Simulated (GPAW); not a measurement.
The system is MoSe2.

```xyz
6
Lattice="3.2880 0.0000 0.0000 -1.6440 2.8475 0.0000 0.0000 0.0000 12.9000" Properties=species:S:1:pos:R:3 pbc="T T T"
Mo    1.6440    0.9492    9.6750
Mo    0.0000    1.8983    3.2250
Se    1.6440    0.9492    4.8375
Se    0.0000    1.8983   11.2875
Se    1.6440    0.9492    1.6125
Se    0.0000    1.8983    8.0625
```

| Property | Result |
| --- | --- |
| Program | GPAW 26.7.0 |
| Task | relaxation of cell and atoms |
| Functional | MS2 |
| Potentials or basis | GPAW PAW data sets (gpaw-data 1.2.1) |
| Cutoff | 600 eV |
| Basis | pw |
| k mesh | 6 × 6 × 2 |
| Occupations | fermi-dirac, width 0.05 eV |
| Spin | no spin polarisation |

At the start: pressure 4.7 GPa; volume 20.13 Å³/atom.

Task: Where does the relaxation end?

Result: Over 15 steps the energy falls by 19.4 meV/atom and the volume is 21.54 Å³/atom (+7.0 %); space group P6_3/mmc (No. 194, to 0.05 Å).

Step by step:
```csv
step,energy change (eV),largest force (eV/Å),pressure (GPa),volume (Å³)
1,0.0000,0.8148,4.67,120.78
2,-0.0473,0.4937,3.00,121.28
3,-0.0803,0.0237,0.33,122.18
4,-0.0810,0.0510,0.19,122.26
5,-0.0844,0.1325,-0.19,122.61
6,-0.0895,0.1966,-0.45,123.16
7,-0.0975,0.2189,-0.41,124.08
8,-0.1044,0.1486,0.13,124.96
9,-0.1072,0.0548,0.65,125.43
10,-0.1082,0.0074,0.84,125.64
11,-0.1100,0.0489,0.95,126.11
12,-0.1125,0.0853,0.84,126.97
13,-0.1147,0.0728,0.45,128.14
14,-0.1159,0.0279,0.09,128.99
15,-0.1161,0.0026,-0.01,129.24
```

Final structure:
```cif
data_structure
_symmetry_space_group_name_H-M 'P 1'
_symmetry_Int_Tables_number 1
_cell_length_a 3.2860
_cell_length_b 3.2860
_cell_length_c 13.8213
_cell_angle_alpha 90.000
_cell_angle_beta 90.000
_cell_angle_gamma 120.000
_cell_volume 129.24
loop_
_atom_site_label
_atom_site_type_symbol
_atom_site_fract_x
_atom_site_fract_y
_atom_site_fract_z
_atom_site_occupancy
Mo1 Mo 0.66667 0.33333 0.75000 1
Mo2 Mo 0.33333 0.66667 0.25000 1
Se1 Se 0.66667 0.33333 0.37022 1
Se2 Se 0.33333 0.66667 0.87021 1
Se3 Se 0.66667 0.33333 0.12979 1
Se4 Se 0.33333 0.66667 0.62978 1
```

Caveat: the k mesh is coarse; the real-space grid changes only in steps as the cell moves; the PAW data sets were made with another functional, which shifts forces and pressure a little.

Run time: the MS2 cell relaxation behind this (6 atoms in its input) took 30 min (wall time) on one thread of Intel Xeon Platinum 8488C (Sapphire Rapids). The host was shared with other jobs.
